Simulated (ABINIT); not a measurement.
Runs of ABINIT 10.8.3 (patched build) on TlBr. Symmetry: Pm-3m, No. 221, cubic system. The conventional cell has a = 3.980 Å, b = 3.980 Å, c = 3.980 Å, α = 90.00°, β = 90.00°, γ = 90.00°. Tl (site symmetry m-3m) is surrounded by 8 Br at 3.45 Å. Br (site symmetry m-3m) has 8 Tl at 3.45 Å as nearest neighbours. 

| task | level | potentials or basis | k mesh | cutoff (eV) | smearing | most SCF steps | fine-grid cutoff | gap on the mesh (eV) | pressure (GPa) |
| --- | --- | --- | --- | --- | --- | --- | --- | --- | --- |
| single point | PBE | SPMS NC PBE v1.0 | 4 × 4 × 4 | 381 | fixed | - | - | 1.86 | 1.1 |
| single point | HSE06 | SPMS NC PBE v1.0 | 4 × 4 × 4 | 381 | fixed | 60 | - | 2.40 | (a) |
| band structure | TB-mBJ | JTH PAW LDA v2.0 | 7 × 7 × 7 | 707 | fermi-dirac 0.05 eV | - | 1306.15 eV | (b) | - |
| single point | PBEsol | SPMS NC PBE v1.0 | 4 × 4 × 4 | 381 | fixed | - | - | 1.71 | -1.2 |
| single point | PBEsol | PseudoDojo NC SR PBEsol v0.4.1 standard | 7 × 7 × 7 | 844 | fermi-dirac 0.05 eV | - | - | (c) | -1.2 |
| single point | PBE0 | SPMS NC PBE v1.0 | 4 × 4 × 4 | 381 | fixed | 60 | - | 3.08 | 0.1 |

Alike in all rows: no spin polarisation; cell as given.

Task: Estimate the missing entries.

Result: (a) -0.1; (b) 2.97; (c) 2.19.

Caveats: spin-orbit coupling is left out, which as a rule narrows the gap of such compounds by several tenths of an eV; the potentials were made for another functional, which shifts forces and pressure (some runs); Libxc's HSE differs a little from that of other programs (some runs); the constant c of TB-mBJ comes from the pseudo density here, which moves gaps by up to 0.3 eV between sets of potentials (some runs); the PAW data sets were made with another functional, which shifts forces and pressure a little (some runs); the mesh misses the band edges, which the band path finds closer together (some runs); an odd mesh through Γ misses points on the zone boundary, where band edges often lie (some runs).

A k mesh can miss the band edges, and the runs leave out spin-orbit coupling on Br, Tl.

Wall times with 2 atoms in the input: PBE single point, 1.1 s on 8 MPI ranks; PBEsol single point (2 runs), 1.1 to 8.5 s each on 4 to 8 MPI ranks; HSE06 single point, 1.7 min on 8 MPI ranks; PBE0 single point, 1.9 min on 8 MPI ranks; TB-mBJ band structure, 2.2 min on 4 MPI ranks. They ran on Arm Neoverse V2 or Intel Xeon Platinum 8488C (Sapphire Rapids). Launch command of the longest: `mpirun --bind-to none -np 4 abinit run.abi > log 2>&1`. Each time covers all that its run computed. The hosts were shared, so the times are rough.
